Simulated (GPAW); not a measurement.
# BaO (Fm-3m) in GPAW: a series of runs

Aim: see how the results for BaO move with the level of theory and the settings. Levels: PBE, BP86+D3, AM05. Tasks: band structure, equation of state.

Program: GPAW 26.7.0. These are calculated values, not measurements. Logs are shortened: lines on timing, memory, paths and dates and some standing lists are left out, and cuts for length are marked. The log counts tension as positive stress, the text compression.

### Step 1. The crystal as given

Symmetry: Fm-3m, No. 225, cubic system. The conventional cell has a = 5.500 Å, b = 5.500 Å, c = 5.500 Å, α = 90.00°, β = 90.00°, γ = 90.00°. Ba (site symmetry m-3m) is surrounded by 6 O at 2.75 Å. O (site symmetry m-3m) has 6 Ba at 2.75 Å as nearest neighbours.

### Step 2. Band structure, PBE

Input file run.py:

```python
from ase.dft.bandgap import bandgap
from ase.io import read, write
from ase.units import GPa
from gpaw import GPAW, PW, setup_paths

setup_paths.insert(0, '.')

atoms = read('POSCAR')

calc = GPAW(mode=PW(800),
            xc='PBE',
            kpts={'size': (7, 7, 7), 'gamma': True},
            occupations={'name': 'fermi-dirac', 'width': 0.05},
            nbands=16,
            convergence={'density': 1e-05, 'energy': 1e-05},
            maxiter=150,
            txt='gpaw.txt')
atoms.calc = calc
energy = atoms.get_potential_energy()
forces = atoms.get_forces()
stress = atoms.get_stress()
calc.write('gs.gpw')
write('result.traj', atoms)
print(f'Energy: {energy:.6f} eV')
print('Forces (eV/A):')
print(forces.round(4))
print('Stress (GPa):', (stress / GPa).round(3))
print('Fermi level:', round(calc.get_fermi_level(), 4), 'eV')
print(f'Gap: {bandgap(calc)[0]:.4f} eV, direct: {bandgap(calc, direct=True)[0]:.4f} eV')

path = atoms.cell.bandpath('GXWKGLUWLK,UX', npoints=80, eps=1e-4)
bs_calc = calc.fixed_density(kpts=path, symmetry='off', nbands=27,
                             convergence={'bands': 'CBM+6.0', 'eigenstates': 1e-6}, txt='bands.txt')
bs = bs_calc.band_structure()
bs.write('bs.json')
print(f'Gap on the path: {bandgap(bs_calc)[0]:.4f} eV')
```

Input file POSCAR:

```
BaO
1.0
    0.0000000000      2.7500000000      2.7500000000
    2.7500000000      0.0000000000      2.7500000000
    2.7500000000      2.7500000000      0.0000000000
Ba O
1 1
Direct
    0.0000000000      0.0000000000      0.0000000000
    0.5000000000      0.5000000000      0.5000000000
```

Potentials or basis: PAW data sets generated in the run's folder for this functional, pw.

The run is started by

```console
$ gpaw-setup -f PBE Ba O
$ OMP_NUM_THREADS=1 python run.py
```

gpaw.txt:

```text
__  _  _
 | _ |_)|_||  |
 |__||  | ||/\| - 26.7.0

Input parameters:
  mode=PW(ecut=800.0),
  convergence={'density': 1e-05, 'energy': 1e-05},
  kpts=MonkhorstPack(size=(7, 7, 7), gamma=True),
  maxiter=150,
  nbands=16,
  occupations=Occupations(name='fermi-dirac', width=0.05),
  xc=XC(name='PBE')

Diagonalizing LCAO Hamiltonian
Converting LCAO to pw mode

                O

       Ba

Atoms  # Å, Bohr magnetons
|   | symbol |        x |        y |        z |    initial magnetic moments |
|---|--------|----------|----------|----------|-----------------------------|
| 0 |     Ba | 0.000000 | 0.000000 | 0.000000 | ( 0.0000,  0.0000,  0.0000) |
| 1 |      O | 2.750000 | 2.750000 | 2.750000 | ( 0.0000,  0.0000,  0.0000) |

Unit cell  # Å
| periodic |        x |        y |        z |  lengths |    angles |
|----------|----------|----------|----------|----------|-----------|
|      yes | 0.000000 | 2.750000 | 2.750000 | 3.889087 | 60.000000 |
|      yes | 2.750000 | 0.000000 | 2.750000 | 3.889087 | 60.000000 |
|      yes | 2.750000 | 2.750000 | 0.000000 | 3.889087 | 60.000000 |

Number of symmetries: 48
Symmetry operations  # r_c * U_cc + t_c -> r_c
|    | kind |            matrix            |
|----|------|------------------------------|
|  0 |  σ   |  1, 0, 0,  1, 0,-1,  1,-1, 0 |
|  1 |  C2  |  1, 0, 0,  1,-1, 0,  1, 0,-1 |
|  2 |  E   |  1, 0, 0,  0, 1, 0,  0, 0, 1 |
|  3 |  σ   |  1, 0, 0,  0, 0, 1,  0, 1, 0 |
|  4 |  C4  |  1, 0,-1,  1, 0, 0,  1,-1, 0 |
|  5 |  S6  |  1, 0,-1,  1,-1, 0,  1, 0, 0 |
|  6 |  σ   |  1, 0,-1,  0, 1,-1,  0, 0,-1 |
|  7 |  C3  |  1, 0,-1,  0, 0,-1,  0, 1,-1 |
|  8 |  S6  |  1,-1, 0,  1, 0, 0,  1, 0,-1 |
|  9 |  C4  |  1,-1, 0,  1, 0,-1,  1, 0, 0 |
| 10 |  C3  |  1,-1, 0,  0,-1, 1,  0,-1, 0 |
| 11 |  σ   |  1,-1, 0,  0,-1, 0,  0,-1, 1 |
| 12 |  σ   |  0, 1, 0,  1, 0, 0,  0, 0, 1 |
| 13 |  C4  |  0, 1, 0,  0, 1,-1, -1, 1, 0 |
| 14 |  C3  |  0, 1, 0,  0, 0, 1,  1, 0, 0 |
| 15 |  S6  |  0, 1, 0, -1, 1, 0,  0, 1,-1 |
| 16 |  C2  |  0, 1,-1,  1, 0,-1,  0, 0,-1 |
| 17 |  σ   |  0, 1,-1,  0, 1, 0, -1, 1, 0 |
| 18 |  S4  |  0, 1,-1,  0, 0,-1,  1, 0,-1 |
| 19 |  C4  |  0, 1,-1, -1, 1, 0,  0, 1, 0 |
| 20 |  C3  |  0, 0, 1,  1, 0, 0,  0, 1, 0 |
| 21 |  σ   |  0, 0, 1,  0, 1, 0,  1, 0, 0 |
| 22 |  S6  |  0, 0, 1,  0,-1, 1, -1, 0, 1 |
| 23 |  C4  |  0, 0, 1, -1, 0, 1,  0,-1, 1 |
| 24 |  S4  |  0, 0,-1,  1, 0,-1,  0, 1,-1 |
| 25 |  C3  |  0, 0,-1,  0, 1,-1,  1, 0,-1 |
| 26 |  C2  |  0, 0,-1,  0,-1, 0, -1, 0, 0 |
| 27 |  S6  |  0, 0,-1, -1, 0, 0,  0,-1, 0 |
| 28 |  S4  |  0,-1, 1,  1,-1, 0,  0,-1, 0 |
| 29 |  C4  |  0,-1, 1,  0, 0, 1, -1, 0, 1 |
| 30 |  C2  |  0,-1, 1,  0,-1, 0,  1,-1, 0 |
| 31 |  σ   |  0,-1, 1, -1, 0, 1,  0, 0, 1 |
| 32 |  C3  |  0,-1, 0,  1,-1, 0,  0,-1, 1 |
| 33 |  S6  |  0,-1, 0,  0, 0,-1, -1, 0, 0 |
| 34 |  S4  |  0,-1, 0,  0,-1, 1,  1,-1, 0 |
| 35 |  C2  |  0,-1, 0, -1, 0, 0,  0, 0,-1 |
| 36 |  C2  | -1, 1, 0,  0, 1, 0,  0, 1,-1 |
| 37 |  S6  | -1, 1, 0,  0, 1,-1,  0, 1, 0 |
| 38 |  S4  | -1, 1, 0, -1, 0, 1, -1, 0, 0 |
| 39 |  C3  | -1, 1, 0, -1, 0, 0, -1, 0, 1 |
| 40 |  S6  | -1, 0, 1,  0, 0, 1,  0,-1, 1 |
| 41 |  C2  | -1, 0, 1,  0,-1, 1,  0, 0, 1 |
| 42 |  C3  | -1, 0, 1, -1, 1, 0, -1, 0, 0 |
| 43 |  S4  | -1, 0, 1, -1, 0, 0, -1, 1, 0 |
| 44 |  C2  | -1, 0, 0,  0, 0,-1,  0,-1, 0 |
| 45 |  i   | -1, 0, 0,  0,-1, 0,  0, 0,-1 |
| 46 |  σ   | -1, 0, 0, -1, 1, 0, -1, 0, 1 |
| 47 |  C2  | -1, 0, 0, -1, 0, 1, -1, 1, 0 |

[... 68 lines left out ...]
    |    d |        |      27.211 |    1.164 |

    Using partial waves for Ba as LCAO basis

  O:
    name:    Oxygen
    Z:       8.0
    valence: 6
    core:    2
    charge:  0.0  # [|e|]
    compensation charges:
      type: gauss
      rc: 0.21  # [Å]
      lmax: 2
    cutoffs:
      filter: 1.17  # [Å]
      core: 0.83  # [Å]
    projectors
    | kind |    occ | energy [eV] | rcut [Å] |
    |------|--------|-------------|----------|
    |   2s |  2.000 |     -23.961 |    0.688 |
    |   2p |  4.000 |      -9.029 |    0.598 |
    |    s |        |       3.251 |    0.688 |
    |    p |        |      18.182 |    0.598 |
    |    d |        |       0.000 |    0.619 |

    Using partial waves for O as LCAO basis

Reference energy: -223318.696551  # eV

eigensolver:
  PPCG
  Converge bands: occupied
  niter=2

density mixing:
  MSR1-Mixer
  Pratt-step length: 0.05
  Maximum mixing coefficient: 0.75
  Old densities: 10
  SVD Regularization: 0.005
  Good broyden scale: 1.0
  Trust region scale: 1.0
  Backstep threshold: 4.0
  History deletion threshold: 6.0
  Fourier metric: weight=20.0, sigma=0.015

occupation numbers:
  Fermi-Dirac:
    width: 0.0500  # eV

poisson solver:
  ecut: 6400.0  # eV

xc functional:
  name: PBE with 2 nearest neighbor stencil

convergence criteria:
- Maximum integral of absolute [dens]ity change: 1e-05 electrons / valence electron
- Maximum [total energy] change in last 3 cyles: 1e-05 eV / valence electron
- Maximum integral of absolute [eigenst]ate change: 4e-08 eV^2 / valence electron
maximum number of iterations: 150

SCF iterations
|iter     | |      energy | eigst |  dens |
|---------|-|-------------|-------|-------|
|iter:   1| |  -13.846160 | +0.49 |       |
|iter:   2| |  -13.264155 | -1.89 | -0.89 |
|iter:   3| |  -12.028446 | -1.21 | -0.95 |
|iter:   4| |  -11.993139 | -2.28 | -1.39 |
|iter:   5| |  -11.995275 | -3.12 | -1.62 |
|iter:   6| |  -11.994452 | -4.24 | -2.38 |
|iter:   7| |  -11.994634 | -4.71 | -2.79 |
|iter:   8| |  -11.994634 | -6.47 | -3.45 |
|iter:   9| |  -11.994634c| -7.22 | -4.08 |
|iter:  10| |  -11.994634c| -7.80c| -4.84 |
|iter:  11| |  -11.994634c| -8.45c| -5.34c|

Converged in 11 steps
Energy contributions relative to reference atoms: (reference = -223318.696551)

Energy contributions:
  Kinetic:          16.777807
  Coulomb:         -14.010576
  Zero:              0.180878
  External:          0.000000
  Xc:              -14.942742
  Entropy:          -0.000000
  Spinorbit:         0.000000
  ----------------------------
  Free energy:     -11.994634
  Extrapolated:    -11.994634

dipole moment: (-33.283128, -33.283128, -33.283128)  # |e|*Ang

Fermi level: 8.364
Eigenvalues  # (at kpt = [0.000, 0.000, 0.000])
| band index |      eig [eV] | occ [0-2] |
|------------|---------------|-----------|
|          0 |       -18.490 |     2.000 |
|          1 |        -7.661 |     2.000 |
|          2 |        -2.992 |     2.000 |
|          3 |        -2.992 |     2.000 |
|          4 |        -2.992 |     2.000 |
|          5 |         6.954 |     2.000 |
[... 8 lines left out ...]
|         14 |        17.079 |     0.000 |
|         15 |        26.002 |     0.000 |

Gap: 2.065 eV
Transition (v -> c):
  (s=0, k=15, n=7, [0.43, 0.43, -0.14]) -> (s=0, k=16, n=8, [0.43, 0.43, 0.00])
Direct/indirect transitions are different
Direct gap: 2.242 eV
Transition at: (s=0, k=16, n=7, [0.43, 0.43, 0.00])

Forces  # eV/Ang
|        x |        y |        z |
|----------|----------|----------|
|  0.00000 | -0.00000 |  0.00000 |  # Ba   0
| -0.00000 | -0.00000 | -0.00000 |  # O    1

Stress tensor  # eV/Ang^3
|         x |         y |         z |
|-----------|-----------|-----------|
| -0.026395 |  0.000000 |  0.000000 |
|  0.000000 | -0.026395 |  0.000000 |
|  0.000000 |  0.000000 | -0.026395 |

# Writing to gs.gpw (mode='')
```

bands.txt:

```text
Diagonalizing LCAO Hamiltonian
Converting LCAO to pw mode
convergence criteria:
- Maximum integral of absolute [eigenst]ate change: 1e-06 eV^2 / valence electron
maximum number of iterations: 150

SCF iterations
|iter     | |      energy | eigst |  dens |
|---------|-|-------------|-------|-------|
|iter:   1| |             | +0.89 |       |
[... 85 lines left out ...]
         [0.40277778, 0.40277778, 0.69444444],
         [0.38888889, 0.38888889, 0.72222222],
         [0.375     , 0.375     , 0.75      ],
         [0.625     , 0.25      , 0.625     ],
         [0.59375   , 0.1875    , 0.59375   ],
         [0.5625    , 0.125     , 0.5625    ],
         [0.53125   , 0.0625    , 0.53125   ],
         [0.5       , 0.        , 0.5       ]])),
  maxiter=150,
  nbands=27,
  occupations=Occupations(name='fermi-dirac', width=0.05),
  symmetry=Symmetry(point_group=False, time_reversal=False),
  xc=XC(name='PBE')
```

It took 50 s on 1 thread of Arm Neoverse V2, shared host; peak memory 0.3 GiB.

What came out:

```yaml
Free_energy: -11.9946 eV
Pressure: 4.2 GPa
Band_gap_on_the_k_mesh: 2.07 eV, indirect (least direct gap 2.24 eV)
Band_gap_along_the_path: 1.92 eV, direct
```

Levels at the corners of the path, in eV from the valence-band top:
| point | band 6 | band 7 | band 8 | band 9 | band 10 | band 11 |
| --- | --- | --- | --- | --- | --- | --- |
| Γ | -0.43 | -0.43 | -0.43 | 3.66 | 4.69 | 4.69 |
| X | -0.21 | -0.21 | 0.00 | 1.92 | 6.08 | 9.00 |
| W | -1.42 | -0.22 | -0.22 | 4.60 | 4.60 | 6.95 |
| K | -0.99 | -0.81 | -0.16 | 3.39 | 6.60 | 7.11 |
| Γ | -0.43 | -0.43 | -0.43 | 3.66 | 4.69 | 4.69 |
| L | -2.07 | -1.57 | -1.57 | 4.96 | 7.23 | 7.23 |
| U | -0.99 | -0.81 | -0.16 | 3.39 | 6.60 | 7.11 |
| W | -1.42 | -0.22 | -0.22 | 4.60 | 4.60 | 6.95 |
| L | -2.07 | -1.57 | -1.57 | 4.96 | 7.23 | 7.23 |
| K | -0.99 | -0.81 | -0.16 | 3.39 | 6.60 | 7.11 |
| U | -0.99 | -0.81 | -0.16 | 3.39 | 6.60 | 7.11 |
| X | -0.21 | -0.21 | 0.00 | 1.92 | 6.08 | 9.00 |

Caveat: spin-orbit coupling is left out, which moves the levels of the heavy elements; the mesh misses the band edges, which the band path finds closer together. A hybrid or GW would open this gap; PBE tends to underestimate it.

### Step 3. Equation of state, BP86+D3

Input file run.py:

```python
from ase import Atoms
from ase.calculators.mixing import SumCalculator
from ase.eos import EquationOfState
from ase.io import Trajectory
from ase.units import GPa
from dftd3.ase import DFTD3
from gpaw import GPAW, PW, setup_paths

setup_paths.insert(0, '.')

atoms = Atoms(['Ba', 'O'],
              cell=[[0.0, 2.75, 2.75],
                    [2.75, 0.0, 2.75],
                    [2.75, 2.75, 0.0]],
              scaled_positions=[[0.0, 0.0, 0.0],
                                [0.5, 0.5, 0.5]],
              pbc=True)

traj = Trajectory('eos.traj', 'w')
volumes, energies = [], []
for x in [0.94, 0.96, 0.98, 1.0, 1.02, 1.04, 1.06]:
    a = atoms.copy()
    a.set_cell(atoms.cell * x**(1 / 3), scale_atoms=True)
    calc = GPAW(mode=PW(800),
                xc='GGA_X_B88+GGA_C_P86',
                kpts={'size': (7, 7, 7), 'gamma': True},
                occupations={'name': 'fermi-dirac', 'width': 0.05},
                nbands=16,
                convergence={'density': 1e-05, 'energy': 1e-05},
                maxiter=150,
                txt=f'eos-{x:.2f}.txt')
    a.calc = SumCalculator([calc, DFTD3(method='bp', damping='d3zero')])
    energies.append(a.get_potential_energy())
    volumes.append(a.get_volume())
    p = -a.get_stress()[:3].mean() / GPa
    calc.write(f'eos-{x:.2f}.gpw')
    traj.write(a)
    print(f'{x:.2f} {volumes[-1]:10.4f} A^3 {energies[-1]:14.6f} eV {p:9.3f} GPa', flush=True)

v0, e0, B = EquationOfState(volumes, energies, eos='birchmurnaghan').fit()
print(f'V0 = {v0:.4f} A^3, E0 = {e0:.6f} eV, B0 = {B / GPa:.2f} GPa')
```

Potentials or basis: PAW data sets generated in the run's folder for this functional, pw.

The run is started by

```console
$ gpaw-setup -f GGA_X_B88+GGA_C_P86 Ba O
$ OMP_NUM_THREADS=1 python run.py
```

Run time: 92 s. Hardware: 1 thread of Arm Neoverse V2, shared host; peak memory 0.26 GiB.

Results (log left out):

* Equilibrium volume: 21.11 Å³/atom
* Bulk modulus: 75 GPa
* Pressure derivative of the bulk modulus: 4.8 (rough: it moves with the points fitted)

Energy against volume, from the lowest point:
| volume (Å³/atom) | energy (meV/atom) |
| --- | --- |
| 19.549 | 31.48 |
| 19.965 | 16.22 |
| 20.381 | 6.31 |
| 20.797 | 1.06 |
| 21.213 | 0.00 |
| 21.629 | 2.67 |
| 22.045 | 8.74 |

The run has no spin-orbit coupling, so splittings on Ba are missing. Zero-point motion and thermal expansion aren't in these numbers.

### Step 4. Equation of state, AM05

Input file run.py:

```python
import spglib
from ase import Atoms
from ase.eos import EquationOfState
from ase.io import Trajectory, read
from ase.units import GPa
from gpaw import GPAW, PW, setup_paths

setup_paths.insert(0, '.')

atoms = read('BaO.cif')
cell, positions, numbers = spglib.find_primitive(
    (atoms.cell[:], atoms.get_scaled_positions(), atoms.numbers), symprec=1e-4)
atoms = Atoms(numbers, cell=cell, scaled_positions=positions, pbc=True)

traj = Trajectory('eos.traj', 'w')
volumes, energies = [], []
for x in [0.94, 0.96, 0.98, 1.0, 1.02, 1.04, 1.06]:
    a = atoms.copy()
    a.set_cell(atoms.cell * x**(1 / 3), scale_atoms=True)
    calc = GPAW(mode=PW(800),
                xc='AM05',
                kpts={'size': (7, 7, 7), 'gamma': True},
                occupations={'name': 'fermi-dirac', 'width': 0.05},
                nbands=16,
                convergence={'density': 1e-05, 'energy': 1e-05},
                maxiter=150,
                txt=f'eos-{x:.2f}.txt')
    a.calc = calc
    energies.append(a.get_potential_energy(force_consistent=True))
    volumes.append(a.get_volume())
    p = -a.get_stress()[:3].mean() / GPa
    calc.write(f'eos-{x:.2f}.gpw')
    traj.write(a)
    print(f'{x:.2f} {volumes[-1]:10.4f} A^3 {energies[-1]:14.6f} eV {p:9.3f} GPa', flush=True)

v0, e0, B = EquationOfState(volumes, energies, eos='birchmurnaghan').fit()
print(f'V0 = {v0:.4f} A^3, E0 = {e0:.6f} eV, B0 = {B / GPa:.2f} GPa')
```

Input file BaO.cif:

```cif
data_BaO
_cell_length_a 5.50000000
_cell_length_b 5.50000000
_cell_length_c 5.50000000
_cell_angle_alpha 90.00000000
_cell_angle_beta 90.00000000
_cell_angle_gamma 90.00000000
_space_group_name_H-M_alt 'Fm-3m'
_space_group_name_Hall '-F 4 2 3'
_space_group_IT_number 225
loop_
_space_group_symop_operation_xyz
'x,y,z'
'-x,-y,-z'
'-y,x,z'
'y,-x,-z'
'-x,-y,z'
'x,y,-z'
'y,-x,z'
'-y,x,-z'
'x,-y,-z'
'-x,y,z'
'-y,-x,-z'
'y,x,z'
'-x,y,-z'
'x,-y,z'
'y,x,-z'
'-y,-x,z'
'z,x,y'
'-z,-x,-y'
'z,-y,x'
'-z,y,-x'
'z,-x,-y'
'-z,x,y'
'z,y,-x'
'-z,-y,x'
'-z,x,-y'
'z,-x,y'
'-z,-y,-x'
'z,y,x'
'-z,-x,y'
'z,x,-y'
'-z,y,x'
'z,-y,-x'
'y,z,x'
'-y,-z,-x'
'x,z,-y'
'-x,-z,y'
'-y,z,-x'
'y,-z,x'
'-x,z,y'
'x,-z,-y'
'-y,-z,x'
'y,z,-x'
'-x,-z,-y'
'x,z,y'
'y,-z,-x'
'-y,z,x'
'x,-z,y'
'-x,z,-y'
'x,y+1/2,z+1/2'
'-x,-y+1/2,-z+1/2'
'-y,x+1/2,z+1/2'
'y,-x+1/2,-z+1/2'
[... 63 lines left out ...]
'-z+1/2,y,-x+1/2'
'z+1/2,-x,-y+1/2'
'-z+1/2,x,y+1/2'
'z+1/2,y,-x+1/2'
'-z+1/2,-y,x+1/2'
'-z+1/2,x,-y+1/2'
'z+1/2,-x,y+1/2'
'-z+1/2,-y,-x+1/2'
'z+1/2,y,x+1/2'
'-z+1/2,-x,y+1/2'
'z+1/2,x,-y+1/2'
'-z+1/2,y,x+1/2'
'z+1/2,-y,-x+1/2'
'y+1/2,z,x+1/2'
'-y+1/2,-z,-x+1/2'
'x+1/2,z,-y+1/2'
'-x+1/2,-z,y+1/2'
'-y+1/2,z,-x+1/2'
'y+1/2,-z,x+1/2'
'-x+1/2,z,y+1/2'
'x+1/2,-z,-y+1/2'
'-y+1/2,-z,x+1/2'
'y+1/2,z,-x+1/2'
'-x+1/2,-z,-y+1/2'
'x+1/2,z,y+1/2'
'y+1/2,-z,-x+1/2'
'-y+1/2,z,x+1/2'
'x+1/2,-z,y+1/2'
'-x+1/2,z,-y+1/2'
'x+1/2,y+1/2,z'
'-x+1/2,-y+1/2,-z'
'-y+1/2,x+1/2,z'
'y+1/2,-x+1/2,-z'
'-x+1/2,-y+1/2,z'
'x+1/2,y+1/2,-z'
'y+1/2,-x+1/2,z'
'-y+1/2,x+1/2,-z'
'x+1/2,-y+1/2,-z'
'-x+1/2,y+1/2,z'
'-y+1/2,-x+1/2,-z'
'y+1/2,x+1/2,z'
'-x+1/2,y+1/2,-z'
'x+1/2,-y+1/2,z'
'y+1/2,x+1/2,-z'
'-y+1/2,-x+1/2,z'
'z+1/2,x+1/2,y'
'-z+1/2,-x+1/2,-y'
'z+1/2,-y+1/2,x'
'-z+1/2,y+1/2,-x'
'z+1/2,-x+1/2,-y'
'-z+1/2,x+1/2,y'
'z+1/2,y+1/2,-x'
'-z+1/2,-y+1/2,x'
'-z+1/2,x+1/2,-y'
'z+1/2,-x+1/2,y'
'-z+1/2,-y+1/2,-x'
'z+1/2,y+1/2,x'
'-z+1/2,-x+1/2,y'
'z+1/2,x+1/2,-y'
'-z+1/2,y+1/2,x'
'z+1/2,-y+1/2,-x'
'y+1/2,z+1/2,x'
'-y+1/2,-z+1/2,-x'
'x+1/2,z+1/2,-y'
'-x+1/2,-z+1/2,y'
'-y+1/2,z+1/2,-x'
'y+1/2,-z+1/2,x'
'-x+1/2,z+1/2,y'
'x+1/2,-z+1/2,-y'
'-y+1/2,-z+1/2,x'
'y+1/2,z+1/2,-x'
'-x+1/2,-z+1/2,-y'
'x+1/2,z+1/2,y'
'y+1/2,-z+1/2,-x'
'-y+1/2,z+1/2,x'
'x+1/2,-z+1/2,y'
'-x+1/2,z+1/2,-y'
loop_
_atom_site_label
_atom_site_type_symbol
_atom_site_symmetry_multiplicity
_atom_site_Wyckoff_symbol
_atom_site_fract_x
_atom_site_fract_y
_atom_site_fract_z
_atom_site_occupancy
Ba1 Ba 4 a 0.0000000000 0.0000000000 0.0000000000 1
O1 O 4 b 0.5000000000 0.0000000000 0.0000000000 1
```

The run is started by

```console
$ gpaw-setup -f AM05 Ba O
$ OMP_NUM_THREADS=1 python run.py
```

Run time: 99 s. Hardware: 1 thread of Arm Neoverse V2, shared host; peak memory 0.26 GiB.

The run converged. Its results:

```yaml
Equilibrium_volume: 21.27 Å³/atom
Bulk_modulus: 73 GPa
Pressure_derivative_of_the_bulk_modulus: 4.3
```

Energy against volume, from the lowest point:
| volume (Å³/atom) | energy (meV/atom) |
| --- | --- |
| 19.549 | 36.64 |
| 19.965 | 20.30 |
| 20.381 | 9.03 |
| 20.797 | 2.40 |
| 21.213 | 0.00 |
| 21.629 | 1.32 |
| 22.045 | 6.02 |

### Step 5. Summary

```tsv
task	level	band path	band points	V0 of scaled cells (Å³/atom)	B0 (GPa)
band structure	PBE	GXWKGLUWLK,UX	80	-	-
equation of state	BP86+D3	-	-	21.11	75
equation of state	AM05	-	-	21.27	73
```

Alike in all rows: potentials or basis PAW data sets generated in the run's folder for this functional, pw; no spin polarisation; cell as given; k mesh 7 × 7 × 7; cutoff (eV) 800; smearing fermi-dirac 0.05 eV.

Caveats: spin-orbit coupling is left out, which moves the levels of the heavy elements (some runs); the mesh misses the band edges, which the band path finds closer together (some runs).

Absolute energies hang on the potentials; compare differences alone.
